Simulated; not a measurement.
Debugging an equation of state with a fit of TaN, space group P-6m2 (unnamed code's Python interface).

The script, `eos.py`:
```python
import dft as az
from ase.eos import EquationOfState
from ase.units import GPa
import numpy as np

vectors0 = np.array([
    [2.938, 0.0, 0.0],
    [-1.469, 2.54438264, 0.0],
    [0.0, 0.0, 2.883],
])
sites = [
    ("Ta", (1 / 3, 2 / 3, 0.5)),
    ("N", (0.0, 0.0, 0.0)),
]


def crystal_on(cell):
    crystal = az.Crystal(lattice=az.Lattice.of(cell))
    for symbol, position in sites:
        crystal = crystal.atom(symbol, position)
    return crystal


def main() -> None:
    volumes, energies = [], []
    for scale in np.linspace(0.88, 1.12, 7):
        cell = vectors0 * scale ** (1 / 3)
        calculation = (
            crystal_on(cell).calculation()
            .functional("pbe")
            .pseudopotentials("paw")
            .basis(550)
            .occupations(az.OccupationsMethod.COLD, width=0.15)
            .kpoints(9, 9, 8)
        )
        r = calculation.run(threads=1, pin="off").report()
        volumes.append(abs(np.linalg.det(cell)) / len(sites))
        energies.append(r["free_energy_ev"] / len(sites))
        print(f"V = {volumes[-1]:8.4f} A^3/atom  F = {energies[-1]:.5f} eV/atom")

    eos = EquationOfState(volumes, energies, eos="sj")
    v0, e0, bulk = eos.fit()
    print(f"V0 = {v0:.4f} A^3/atom, E0 = {e0:.5f} eV/atom, B = {bulk / GPa:.1f} GPa")


if __name__ == "__main__":
    main()
```

Running `python eos.py` prints:
```text
Traceback (most recent call last):
  File "eos.py", line 47, in <module>
    main()
    ~~~~^^
  File "eos.py", line 36, in main
    r = calculation.run(threads=1, pin="off").report()
TypeError: 'dict' object is not callable
```

Find the fault and give the corrected script.

The fault: report is a dict, not a method. Mended:

```diff
--- before
+++ after
@@ -35,3 +35,3 @@
         )
-        r = calculation.run(threads=1, pin="off").report()
+        r = calculation.run(threads=1, pin="off").report
         volumes.append(abs(np.linalg.det(cell)) / len(sites))
```

With that change:

```console
$ python eos.py
V =   9.4827 A^3/atom  F = -5159.01060 eV/atom
V =   9.9137 A^3/atom  F = -5159.15090 eV/atom
V =  10.3448 A^3/atom  F = -5159.23202 eV/atom
V =  10.7758 A^3/atom  F = -5159.26534 eV/atom
V =  11.2068 A^3/atom  F = -5159.25997 eV/atom
V =  11.6378 A^3/atom  F = -5159.22330 eV/atom
V =  12.0689 A^3/atom  F = -5159.16133 eV/atom
V0 = 10.9220 A^3/atom, E0 = -5159.26745 eV/atom, B = 337.8 GPa
```

What to keep in mind:
- Total energies depend on the potentials; only differences at equal settings carry meaning.
- No spin polarisation was allowed.
- Shape and fractional positions are held along the curve, so the bulk modulus is an upper value where they are free to relax.
- The mesh is modest for a metal, so energies can be off by several to tens of meV an atom and pressures by half a GPa or more; differences at equal mesh fare better.
- Spin-orbit coupling, which matters for elements this heavy, is left out.
- The structure is a deposited one; some such entries were measured under pressure or heat, so a shift against it needn't be the functional's error alone.

(Lines on the test bed's own set-up are left out of the output.)

Time and hardware: 10 timed runs behind this (inputs of 2 atoms; 1 unconverged or failed) lasted 0.8 to 7.3 s of wall time each (median 0.92 s), on one thread (processor not recorded). The program was a development build.
